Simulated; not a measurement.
A run of the program:

Contents of input.yaml:

```yaml
crystal:
  lattice:
    - [-1.88252524, 1.88252524, 1.88252524]
    - [1.88252524, -1.88252524, 1.88252524]
    - [1.88252524, 1.88252524, -1.88252524]
  atoms:
    - { symbol: In, position: [0.0, 0.0, 0.0] }
kpoints:
  mp_grid: { grid: [10, 10, 10] }
  band_path:
    path:
      - [0.0, 0.0, 0.0]
      - [0.5, -0.5, 0.5]
      - [0.0, 0.0, 0.5]
      - [0.0, 0.0, 0.0]
      - [0.25, 0.25, 0.25]
      - [0.5, -0.5, 0.5]
    npoints: 8
scf:
  occupations: { method: fermi_dirac, width: 0.05 }
hamiltonian:
  xc: r2scan
  pseudopotentials: { kind: all_electron, lapw: { basis_error: 0.001 } }
output:
  forces: true
  stress: true
  eigenvalues: true
```

Potentials or basis: all-electron LAPW, scalar-relativistic.

Run with:

```console
$ dft run input.yaml --threads 1 --pin off --max-ram 3072MiB --backend cpu --events-out ev --progress --plain --runs-dir out
```

Hardware: 1 thread of Arm Neoverse N1, on a shared host.

Task: Estimate the wall time of this run.

Result: Wall time 10 s on 1 thread of Arm Neoverse N1, with other jobs on the host, peak memory 0.28 GiB. Counts: scf iterations 8, plane waves 141, k points 47, bands 15.
